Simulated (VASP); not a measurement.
The system is MgCl2.

```
CELL_PARAMETERS angstrom
3.64100 0.00000 0.00000
-1.82050 3.15320 0.00000
0.00000 0.00000 5.92700
ATOMIC_POSITIONS crystal
Cl 0.66667 0.33333 0.77000
Cl 0.33333 0.66667 0.23000
Mg 0.00000 0.00000 0.00000
```

```yaml
Program: VASP 6.6.1
Task: single point
Functional: PBE
Potentials_or_basis: VASP PAW PBE potentials, release 64 (Cl, Mg)
Cutoff: 520 eV
k_mesh: 8 × 8 × 5
Occupations: fermi-dirac, width 0.05 eV
Spin: no spin polarisation
```

On this cell: pressure 1.3 GPa; largest force 0.052 eV/Å; band gap on the k mesh 5.54 eV, direct.

The same run follows on a disturbed copy (atoms moved at random, drawn with an rms of 0.05 Å):

```
Cl Mg
1.0
     3.64100    0.00000    0.00000
    -1.82050    3.15320    0.00000
     0.00000    0.00000    5.92700
Cl Mg
2 1
Direct
  0.67349 0.34584 0.76580
  0.35087 0.68413 0.22395
  0.01025 0.01077 0.00021
```

Q: What changes?

A: The energy moves by +2.0 meV/atom; pressure 1.4 GPa; largest force 0.260 eV/Å; band gap on the k mesh 5.55 eV, direct.

Forces on the atoms (eV/Å):
```
Cl   0.045  0.000  0.030
Cl  -0.053 -0.057  0.224
Mg   0.008  0.057 -0.254
```

Stress tensor (GPa, compression positive):
```
 1.31  0.03 -0.30
 0.03  1.24 -0.17
-0.30 -0.17  1.74
```

Caveats: an odd mesh through Γ misses points on the zone boundary, where band edges often lie; this functional lacks dispersion, which binds the layers, so the pressure and a relaxed spacing across them are unreliable (some runs).

Timing: of two timed runs behind this (PBE single point; inputs of 3 atoms), the shorter needed 31 s of wall time and the longer 94 s, on one MPI rank of Intel Xeon Platinum 8559C (Emerald Rapids). Launch command: `mpirun -np 1 vasp_std > vasp.out`. The hosts were shared, so the times are rough.
